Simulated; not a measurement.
The system is TlCl.

```xyz
2
Lattice="3.8340 0.0000 0.0000 0.0000 3.8340 0.0000 0.0000 0.0000 3.8340" Properties=species:S:1:pos:R:3 pbc="T T T"
Tl    0.0000    0.0000    0.0000
Cl    1.9170    1.9170    1.9170
```

```yaml
Program: an electronic-structure code
Task: relaxation of cell and atoms
Functional: PBE
Potentials_or_basis: built-in PAW
Cutoff: "420 eV (not typed: the program's choice for these potentials)"
k_mesh: 7 × 7 × 7
Occupations: fermi-dirac, width 0.05 eV
Spin: no spin polarisation
```

At the start: volume 28.18 Å³/atom.

Question: How do energy, volume and symmetry change on relaxing?

Answer: It ends after 4 steps and the volume is 29.59 Å³/atom (+5.0 %); space group Pm-3m (No. 221, to 0.05 Å).

Step by step:
| step | energy change (eV) | largest force (eV/Å) | volume (Å³) |
| --- | --- | --- | --- |
| 1 | 0.0000 | 0.0000 | 56.36 |
| 2 | -0.0092 | 0.0000 | 58.10 |
| 3 | -0.0108 | 0.0000 | 59.19 |
| 4 | -0.0112 | 0.0000 | 59.19 |

Final structure:
```xyz
2
Lattice="3.8972 0.0000 0.0000 0.0000 3.8972 0.0000 0.0000 0.0000 3.8972" Properties=species:S:1:pos:R:3 pbc="T T T"
Tl    0.0000    0.0000    0.0000
Cl    1.9486    1.9486    1.9486
```

Caveat: the plane-wave basis is chosen anew once the cell has moved, so the energies of steps on either side of that aren't comparable.

The PBE cell relaxation behind this (2 atoms in its input) needed 1.9 s (wall time) on 2 threads of Arm Neoverse V2, with a peak memory of 0.29 GiB. Command: `dft run input.yaml --threads 2 --pin off --max-ram 5632MiB --backend cpu --events-out ev --progress --plain --runs-dir out`. The host was shared, and the program was a development build.
